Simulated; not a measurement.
Crystal: AlRh.

```
Rh Al
1.0
     2.97732    0.00000    0.00000
     0.00000    2.97732    0.00000
     0.00000    0.00000    2.97732
Rh Al
1 1
Direct
  0.50000 0.50000 0.50000
  0.00000 0.00000 0.00000
```

The cell comes from a database or a generator and needn't be the stable form of this composition.

| Quantity | Value |
| --- | --- |
| Program | unnamed code |
| Task | relaxation of cell and atoms |
| Functional | revPBE |
| Potentials or basis | built-in PAW |
| Cutoff | 420 eV (not typed: the program's choice for these potentials) |
| k mesh | 9 × 9 × 9 |
| Occupations | fermi-dirac, width 0.05 eV |
| Spin | no spin polarisation |

At the start: volume 13.20 Å³/atom.

How do energy, volume and symmetry change on relaxing?

It ends after 5 steps and the volume is 13.69 Å³/atom (+3.8 %); space group Pm-3m (No. 221, to 0.05 Å).

The path:
| step | energy change (eV) | largest force (eV/Å) | volume (Å³) |
| --- | --- | --- | --- |
| 1 | 0.0000 | 0.0000 | 26.39 |
| 2 | -0.0217 | 0.0000 | 27.52 |
| 3 | -0.0222 | 0.0000 | 27.40 |
| 4 | -0.0222 | 0.0000 | 27.39 |
| 5 | -0.0228 | 0.0000 | 27.39 |

Final structure:
```
CELL_PARAMETERS angstrom
3.01433 0.00000 0.00000
0.00000 3.01433 0.00000
0.00000 0.00000 3.01433
ATOMIC_POSITIONS crystal
Rh 0.50000 0.50000 0.50000
Al 0.00000 0.00000 0.00000
```

Caveat: the plane-wave basis is chosen anew once the cell has moved, so the energies of steps on either side of that aren't comparable; the PAW data sets come from PBE, with cores solved anew for the run's functional, which leaves a small shift of forces and pressure.

Cost: the revPBE cell relaxation behind this (2 atoms in its input) took 1.9 s of wall time on 2 threads of Intel Xeon 6975P-C (Granite Rapids), with a peak memory of 0.34 GiB. Launch command: `dft run input.yaml --threads 2 --pin off --max-ram 5632MiB --backend cpu --events-out ev --progress --plain --runs-dir out`. The host was shared, and the program was a development build.
